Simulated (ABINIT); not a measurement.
# GaSb (F-43m) in ABINIT: further runs

The runs below take GaSb through equation of state, band structure, with LDA, LDA-PZ, LDA-VWN.

All numbers are computed with ABINIT 10.8.3 (patched build); they aren't measurements. Logs are shortened: lines on timing, memory, paths and dates and some standing lists are left out, and cuts for length are marked. The log counts tension as positive stress, the text compression.

**Measured values to compare with.**

From a printed reference work, data compilation, for a bulk crystal of GaSb at 4.2 K: band gap 0.811 eV (direct).

The runs below are set against these values where they give the same quantity.

## Step 1: The crystal as given

Symmetry: F-43m, No. 216, cubic system. The conventional cell has a = 6.118 Å, b = 6.118 Å, c = 6.118 Å, α = 90.00°, β = 90.00°, γ = 90.00°. Sb (site symmetry -43m) is surrounded by 4 Ga at 2.65 Å. Around Ga (site symmetry -43m) lie 4 Sb at 2.65 Å.

## Step 2: Equation of state, LDA

Input file run.abi:

```
ndtset 7
getwfk -1
scalecart1 3*0.9795861087
scalecart2 3*0.9864848297
scalecart3 3*0.9932883884
scalecart4 3*1.0000000000
scalecart5 3*1.0066227096
scalecart6 3*1.0131594038
scalecart7 3*1.0196128224

pp_dirpath "./"
pseudos "Sb.hgh, Ga.hgh"

acell 4.3260792873 4.3260792873 4.3260792873 Angstrom
rprim
     0.0000000000     0.7071067812     0.7071067812
     0.7071067812     0.0000000000     0.7071067812
     0.7071067812     0.7071067812     0.0000000000
ntypat 2
znucl 51 31
natom 2
typat 1 2
xred
     0.7500000000     0.7500000000     0.7500000000
     0.0000000000     0.0000000000     0.0000000000

ecut 16.0

kptopt 1
ngkpt 8 8 8
nshiftk 1
shiftk 0.0 0.0 0.0

ixc 7

nband 8
occopt 3
tsmear 0.05 eV

nstep 100
tolvrs 1.0e-10

iomode 3
prtwf 1
prtden 0
prteig 0
prtebands 0
```

Potentials or basis: HGH LDA.

On the command line:

```console
$ abinit run.abi > log 2>&1
```

run.abo:

```text
.Version 10.8.3 of ABINIT
 DATASET    1 : space group F-4 3 m (#216); Bravais cF (face-center cubic)
================================================================================
 Values of the parameters that define the memory need for DATASET  1.
     intxc =       0    ionmov =       0      iscf =       7    lmnmax =       6
     lnmax =       6     mgfft =      30  mpssoang =       3    mqgrid =    3001
     natom =       2  nloc_mem =       1    nspden =       1   nspinor =       1
    nsppol =       1      nsym =      24    n1xccc =       0    ntypat =       2
    occopt =       3   xclevel =       1
       mpw =        1124          nfft =       27000          nkpt =          29
================================================================================
================================================================================
[... 61 lines left out ...]
 DATASET    7 : space group F-4 3 m (#216); Bravais cF (face-center cubic)
================================================================================
 Values of the parameters that define the memory need for DATASET  7.
     intxc =       0    ionmov =       0      iscf =       7    lmnmax =       6
     lnmax =       6     mgfft =      30  mpssoang =       3    mqgrid =    3001
     natom =       2  nloc_mem =       1    nspden =       1   nspinor =       1
    nsppol =       1      nsym =      24    n1xccc =       0    ntypat =       2
    occopt =       3   xclevel =       1
       mpw =        1283          nfft =       27000          nkpt =          29
================================================================================
================================================================================

--------------------------------------------------------------------------------
------------- Echo of variables that govern the present computation ------------
--------------------------------------------------------------------------------
 -outvars: echo values of preprocessed input variables --------
            acell      8.1751050520E+00  8.1751050520E+00  8.1751050520E+00 Bohr
              amu      1.21753000E+02  6.97230000E+01
             ecut      1.60000000E+01 Hartree
           getwfk          -1
              ixc           7
           jdtset        1    2    3    4    5    6    7
         kptrlatt        8    0    0      0    8    0      0    0    8
          kptrlen1     6.40657548E+01
          kptrlen2     6.45169369E+01
          kptrlen3     6.49618954E+01
          kptrlen4     6.54008404E+01
          kptrlen5     6.58339712E+01
          kptrlen6     6.62614765E+01
          kptrlen7     6.66835355E+01
            natom           2
            nband           8
           ndtset           7
            ngfft          30      30      30
             nkpt          29
            nstep         100
             nsym          24
           ntypat           2
           occopt           3
           prtden           0
        prtebands           0
           prteig           0
            rprim1     0.0000000000E+00  6.9267198023E-01  6.9267198023E-01
                       6.9267198023E-01  0.0000000000E+00  6.9267198023E-01
                       6.9267198023E-01  6.9267198023E-01  0.0000000000E+00
            rprim2     0.0000000000E+00  6.9755011263E-01  6.9755011263E-01
                       6.9755011263E-01  0.0000000000E+00  6.9755011263E-01
                       6.9755011263E-01  6.9755011263E-01  0.0000000000E+00
            rprim3     0.0000000000E+00  7.0236095512E-01  7.0236095512E-01
                       7.0236095512E-01  0.0000000000E+00  7.0236095512E-01
                       7.0236095512E-01  7.0236095512E-01  0.0000000000E+00
            rprim4     0.0000000000E+00  7.0710678120E-01  7.0710678120E-01
                       7.0710678120E-01  0.0000000000E+00  7.0710678120E-01
                       7.0710678120E-01  7.0710678120E-01  0.0000000000E+00
            rprim5     0.0000000000E+00  7.1178974407E-01  7.1178974407E-01
                       7.1178974407E-01  0.0000000000E+00  7.1178974407E-01
                       7.1178974407E-01  7.1178974407E-01  0.0000000000E+00
            rprim6     0.0000000000E+00  7.1641188486E-01  7.1641188486E-01
                       7.1641188486E-01  0.0000000000E+00  7.1641188486E-01
                       7.1641188486E-01  7.1641188486E-01  0.0000000000E+00
            rprim7     0.0000000000E+00  7.2097514092E-01  7.2097514092E-01
                       7.2097514092E-01  0.0000000000E+00  7.2097514092E-01
                       7.2097514092E-01  7.2097514092E-01  0.0000000000E+00
          spgroup         216
           tolvrs      1.00000000E-10
           tsmear      1.83746611E-03 Hartree
            typat      1  2
           xangst1     4.4948308599E+00  4.4948308599E+00  4.4948308599E+00
                       0.0000000000E+00  0.0000000000E+00  0.0000000000E+00
           xangst2     4.5264856412E+00  4.5264856412E+00  4.5264856412E+00
                       0.0000000000E+00  0.0000000000E+00  0.0000000000E+00
           xangst3     4.5577037703E+00  4.5577037703E+00  4.5577037703E+00
                       0.0000000000E+00  0.0000000000E+00  0.0000000000E+00
           xangst4     4.5885000001E+00  4.5885000001E+00  4.5885000001E+00
                       0.0000000000E+00  0.0000000000E+00  0.0000000000E+00
           xangst5     4.6188883031E+00  4.6188883031E+00  4.6188883031E+00
                       0.0000000000E+00  0.0000000000E+00  0.0000000000E+00
           xangst6     4.6488819244E+00  4.6488819244E+00  4.6488819244E+00
                       0.0000000000E+00  0.0000000000E+00  0.0000000000E+00
           xangst7     4.6784934357E+00  4.6784934357E+00  4.6784934357E+00
                       0.0000000000E+00  0.0000000000E+00  0.0000000000E+00
            xcart1     8.4939993074E+00  8.4939993074E+00  8.4939993074E+00
                       0.0000000000E+00  0.0000000000E+00  0.0000000000E+00
            xcart2     8.5538181747E+00  8.5538181747E+00  8.5538181747E+00
                       0.0000000000E+00  0.0000000000E+00  0.0000000000E+00
            xcart3     8.6128118888E+00  8.6128118888E+00  8.6128118888E+00
                       0.0000000000E+00  0.0000000000E+00  0.0000000000E+00
            xcart4     8.6710083289E+00  8.6710083289E+00  8.6710083289E+00
                       0.0000000000E+00  0.0000000000E+00  0.0000000000E+00
            xcart5     8.7284338990E+00  8.7284338990E+00  8.7284338990E+00
                       0.0000000000E+00  0.0000000000E+00  0.0000000000E+00
            xcart6     8.7851136288E+00  8.7851136288E+00  8.7851136288E+00
                       0.0000000000E+00  0.0000000000E+00  0.0000000000E+00
            xcart7     8.8410712753E+00  8.8410712753E+00  8.8410712753E+00
                       0.0000000000E+00  0.0000000000E+00  0.0000000000E+00
             xred      7.5000000000E-01  7.5000000000E-01  7.5000000000E-01
                       0.0000000000E+00  0.0000000000E+00  0.0000000000E+00
            znucl       51.00000   31.00000

================================================================================

 chkinp: Checking input parameters for consistency, jdtset=   1.

 chkinp: Checking input parameters for consistency, jdtset=   2.
[... 33 lines left out ...]
 getcut: wavevector=  0.0000  0.0000  0.0000  ngfft=  30  30  30
         ecut(hartree)=     16.000   => boxcut(ratio)=   2.08277

--- Pseudopotential description ------------------------------------------------
- pspini: atom type   1  psp file is ./Sb.hgh
    3    1    2    0      2001   0.00000      pspcod,pspxc,lmax,lloc,mmax,r2well

 pspatm : COMMENT -
  the projectors are not normalized,
  so that the KB energies are not consistent with
  definition in PRB44, 8503 (1991).
  However, this does not influence the results obtained hereafter.

- pspini: atom type   2  psp file is ./Ga.hgh
    3    1    2    0      2001   0.00000      pspcod,pspxc,lmax,lloc,mmax,r2well

 pspatm : COMMENT -
  the projectors are not normalized,
  so that the KB energies are not consistent with
  definition in PRB44, 8503 (1991).
  However, this does not influence the results obtained hereafter.

   3.07641854E+02                                ecore*ucvol(ha*bohr**3)
--------------------------------------------------------------------------------

================================================================================

--- !BeginCycle
iteration_state: {dtset: 1, }
solver: {iscf: 7, nstep: 100, nline: 4, wfoptalg: 0, }
tolerances: {tolvrs: 1.00E-10, }
...
[... 1004 lines left out ...]
-Cartesian components of stress tensor (GPa)         [Pressure= -5.4449E+00 GPa]
- sigma(1 1)=  5.44485156E+00  sigma(3 2)=  0.00000000E+00
- sigma(2 2)=  5.44485156E+00  sigma(3 1)=  0.00000000E+00
- sigma(3 3)=  5.44485156E+00  sigma(2 1)=  0.00000000E+00

== END DATASET(S) ==============================================================
================================================================================

 -outvars: echo values of variables after computation  --------
            acell      8.1751050520E+00  8.1751050520E+00  8.1751050520E+00 Bohr
           etotal1    -7.8841530184E+00
           etotal2    -7.8838934639E+00
           etotal3    -7.8833618928E+00
           etotal4    -7.8825942772E+00
           etotal5    -7.8816229851E+00
           etotal6    -7.8804626774E+00
           etotal7    -7.8791340946E+00
            fcart1    -0.0000000000E+00 -0.0000000000E+00 -0.0000000000E+00
                      -0.0000000000E+00 -0.0000000000E+00 -0.0000000000E+00
            fcart2    -0.0000000000E+00 -0.0000000000E+00 -0.0000000000E+00
                      -0.0000000000E+00 -0.0000000000E+00 -0.0000000000E+00
            fcart3    -0.0000000000E+00 -0.0000000000E+00 -0.0000000000E+00
                      -0.0000000000E+00 -0.0000000000E+00 -0.0000000000E+00
            fcart4    -0.0000000000E+00 -0.0000000000E+00 -0.0000000000E+00
                      -0.0000000000E+00 -0.0000000000E+00 -0.0000000000E+00
            fcart5    -0.0000000000E+00 -0.0000000000E+00 -0.0000000000E+00
                      -0.0000000000E+00 -0.0000000000E+00 -0.0000000000E+00
[... 38 lines left out ...]
                       0.0000000000E+00  0.0000000000E+00  0.0000000000E+00
           xangst1     4.4948308599E+00  4.4948308599E+00  4.4948308599E+00
                       0.0000000000E+00  0.0000000000E+00  0.0000000000E+00
           xangst2     4.5264856412E+00  4.5264856412E+00  4.5264856412E+00
                       0.0000000000E+00  0.0000000000E+00  0.0000000000E+00
           xangst3     4.5577037703E+00  4.5577037703E+00  4.5577037703E+00
                       0.0000000000E+00  0.0000000000E+00  0.0000000000E+00
           xangst4     4.5885000001E+00  4.5885000001E+00  4.5885000001E+00
                       0.0000000000E+00  0.0000000000E+00  0.0000000000E+00
           xangst5     4.6188883031E+00  4.6188883031E+00  4.6188883031E+00
                       0.0000000000E+00  0.0000000000E+00  0.0000000000E+00
           xangst6     4.6488819244E+00  4.6488819244E+00  4.6488819244E+00
                       0.0000000000E+00  0.0000000000E+00  0.0000000000E+00
           xangst7     4.6784934357E+00  4.6784934357E+00  4.6784934357E+00
                       0.0000000000E+00  0.0000000000E+00  0.0000000000E+00
             xred      7.5000000000E-01  7.5000000000E-01  7.5000000000E-01
                       0.0000000000E+00  0.0000000000E+00  0.0000000000E+00
 Calculation completed.
```

Run time: 42 s. Hardware: 1 thread of Arm Neoverse V1, shared host; peak memory 0.11 GiB.

What came out:

| Property | Result |
| --- | --- |
| Equilibrium volume | 26.69 Å³/atom (rough: see the caveat) |
| Bulk modulus | 56 GPa (rough) |

Energy against volume, from the lowest point:
```csv
volume (Å³/atom),energy (meV/atom)
26.907,0.00
27.480,3.53
28.052,10.76
28.625,21.21
29.197,34.42
29.770,50.21
30.342,68.29
```

Caveat: pressures at fixed basis lie under the slope of the energies; the minimum lies near or beyond the end of the volumes run; HGH potentials are hard and often keep d shells in the core, so these values are rough. The run has no spin-orbit coupling, so splittings on Sb are missing.

## Step 3: Band structure, LDA-PZ

Input file run.abi:

```
# Datasets: ground state, then fixed potential
ndtset 2

# Pseudopotentials
pp_dirpath "./"
pseudos "Sb.LDA_PW-JTH_sp.xml, Ga.LDA_PW-JTH.xml"

# Structure
acell 3*1.0 Angstrom
rprim
     0.0000000000     3.0590000000     3.0590000000
     3.0590000000     0.0000000000     3.0590000000
     3.0590000000     3.0590000000     0.0000000000
ntypat 2
znucl 51 31
natom 2
typat 1 2
xred
     0.7500000000     0.7500000000     0.7500000000
     0.0000000000     0.0000000000     0.0000000000

# Plane-wave basis
ecut 20.0
pawecutdg 40.0

# Exchange and correlation
ixc 2

# Bands and occupations
occopt 3
tsmear 0.00183747

# SCF cycle
nstep 100

# Output
iomode 3
prtwf 0
prteig 0
prtebands 0
enunit 1
prtden1 1

# Dataset 1
kptopt1 1
ngkpt1 8 8 8
nshiftk1 1
shiftk1 0.0 0.0 0.0
nband1 13
tolvrs1 1.0e-9

# Dataset 2: bands along G-X-W-K-G-L-U-W-L-K
iscf2 -2
getden2 1
nband2 17
nbdbuf2 2
tolwfr2 1.0e-12
kptopt2 -9
ndivsm2 8
prteig2 1
kptbounds2
     0.0000000000     0.0000000000     0.0000000000
     0.5000000000     0.0000000000     0.5000000000
     0.5000000000     0.2500000000     0.7500000000
     0.3750000000     0.3750000000     0.7500000000
     0.0000000000     0.0000000000     0.0000000000
     0.5000000000     0.5000000000     0.5000000000
     0.6250000000     0.2500000000     0.6250000000
     0.5000000000     0.2500000000     0.7500000000
     0.5000000000     0.5000000000     0.5000000000
     0.3750000000     0.3750000000     0.7500000000
```

Potentials or basis: JTH PAW LDA v2.0 sp.

On the command line:

```console
$ abinit run.abi > log 2>&1
```

Run time: 1.9 min. Hardware: 1 thread of Arm Neoverse V1, shared host; peak memory 0.15 GiB.

It converged, with:

```
Free energy                                           : -2314.7533 eV
Pressure                                              : -1.6 GPa
Band gap on the k mesh                                : none (metal or under the smearing width)
Valence electrons inside the program's atomic spheres : Sb 2.39; Ga 11.04
```

Levels at the corners of the path, in eV from the Fermi level:
```
point  band 5  band 6  band 7  band 8  band 9  band 10  band 11  band 12  band 13  band 14
    Γ  -15.08  -11.57   -0.16   -0.04   -0.04    -0.04     2.79     2.79     2.79     5.74
    X  -15.08   -9.15   -6.90   -2.60   -2.60     0.80     1.14     8.76     8.76     9.99
    W  -15.08   -9.10   -6.77   -3.39   -3.18     3.62     4.26     4.42     4.80     9.98
    K  -15.08   -9.21   -6.72   -3.66   -2.22     1.31     3.84     6.63     6.91     7.59
    Γ  -15.08  -11.57   -0.16   -0.04   -0.04    -0.04     2.79     2.79     2.79     5.74
    L  -15.08   -9.96   -6.44   -1.18   -1.18     0.26     3.76     3.76     6.50     9.28
    U  -15.08   -9.21   -6.72   -3.66   -2.22     1.31     3.84     6.63     6.91     7.59
    W  -15.08   -9.10   -6.77   -3.39   -3.18     3.62     4.26     4.42     4.80     9.98
    L  -15.08   -9.96   -6.44   -1.18   -1.18     0.26     3.76     3.76     6.50     9.28
    K  -15.08   -9.21   -6.72   -3.66   -2.22     1.31     3.84     6.63     6.91     7.59
```

Caveat: spin-orbit coupling is left out, which moves the levels of the heavy elements; this set keeps more shells in the core, which shifts pressures and gaps; this crystal is a semiconductor, whose small gap the functional closes, so the metal is an error of the method.

## Step 4: Band structure, LDA-VWN

run.abi: that of step 3 with these lines changed.

```diff
@@ -1,5 +1,3 @@
-# Datasets: ground state, then fixed potential
 ndtset 2
 
-# Pseudopotentials
 pp_dirpath "./"
@@ -7,8 +5,7 @@
 
-# Structure
-acell 3*1.0 Angstrom
+acell 4.3260792873 4.3260792873 4.3260792873 Angstrom
 rprim
-     0.0000000000     3.0590000000     3.0590000000
-     3.0590000000     0.0000000000     3.0590000000
-     3.0590000000     3.0590000000     0.0000000000
+     0.0000000000     0.7071067812     0.7071067812
+     0.7071067812     0.0000000000     0.7071067812
+     0.7071067812     0.7071067812     0.0000000000
 ntypat 2
@@ -21,3 +18,2 @@
 
-# Plane-wave basis
 ecut 20.0
@@ -25,13 +21,9 @@
 
-# Exchange and correlation
-ixc 2
+ixc -1007
 
-# Bands and occupations
 occopt 3
-tsmear 0.00183747
+tsmear 0.05 eV
 
-# SCF cycle
 nstep 100
 
-# Output
 iomode 3
@@ -43,3 +35,2 @@
 
-# Dataset 1
 kptopt1 1
@@ -51,3 +42,2 @@
 
-# Dataset 2: bands along G-X-W-K-G-L-U-W-L-K
 iscf2 -2
@@ -58,3 +48,3 @@
 kptopt2 -9
-ndivsm2 8
+ndivsm2 5
 prteig2 1
```

On the command line:

```console
$ abinit run.abi > log 2>&1
```

Wall time 66 s (1 thread of Arm Neoverse V2, shared host); peak memory 0.12 GiB.

The run converged. Its results:

```
Free energy                                           : -2314.9421 eV
Pressure                                              : -1.7 GPa
Band gap on the k mesh                                : none (metal or under the smearing width)
Valence electrons inside the program's atomic spheres : Sb 2.39; Ga 11.04
```

Levels at the corners of the path, in eV from the Fermi level:
| point | band 7 | band 8 | band 9 | band 10 | band 11 | band 12 |
| --- | --- | --- | --- | --- | --- | --- |
| Γ | -0.16 | -0.04 | -0.04 | -0.04 | 2.80 | 2.80 |
| X | -6.90 | -2.60 | -2.60 | 0.80 | 1.14 | 8.76 |
| W | -6.77 | -3.38 | -3.18 | 3.62 | 4.27 | 4.43 |
| K | -6.72 | -3.65 | -2.22 | 1.31 | 3.84 | 6.63 |
| Γ | -0.16 | -0.04 | -0.04 | -0.04 | 2.80 | 2.80 |
| L | -6.44 | -1.18 | -1.18 | 0.26 | 3.76 | 3.76 |
| U | -6.72 | -3.65 | -2.22 | 1.31 | 3.84 | 6.63 |
| W | -6.77 | -3.38 | -3.18 | 3.62 | 4.27 | 4.43 |
| L | -6.44 | -1.18 | -1.18 | 0.26 | 3.76 | 3.76 |
| K | -6.72 | -3.65 | -2.22 | 1.31 | 3.84 | 6.63 |

Caveat: spin-orbit coupling is left out, which moves the levels of the heavy elements; this set keeps more shells in the core, which shifts pressures and gaps; this crystal is a semiconductor, whose small gap the functional closes, so the metal is an error of the method.

## Step 5: How close it comes

Step 3. A measured gap of GaSb is 0.811 eV (direct; 4.2 K; a printed reference work, data compilation); the calculated 0.00 eV misses it by -0.81 eV. Spin-orbit coupling on Ga, Sb is left out. The value is that of LDA-PZ on a finite k mesh, which can miss the band edges, without temperature or zero-point motion. Semilocal functionals fall short of measured gaps as a rule.

Step 4. Against the measured gap of GaSb, 0.811 eV (direct; 4.2 K; a printed reference work, data compilation), the calculated 0.00 eV is off by -0.81 eV. Spin-orbit coupling on Ga, Sb is left out. The value is that of LDA-VWN on a finite k mesh, which can miss the band edges, without temperature or zero-point motion. Semilocal functionals fall short of measured gaps as a rule.
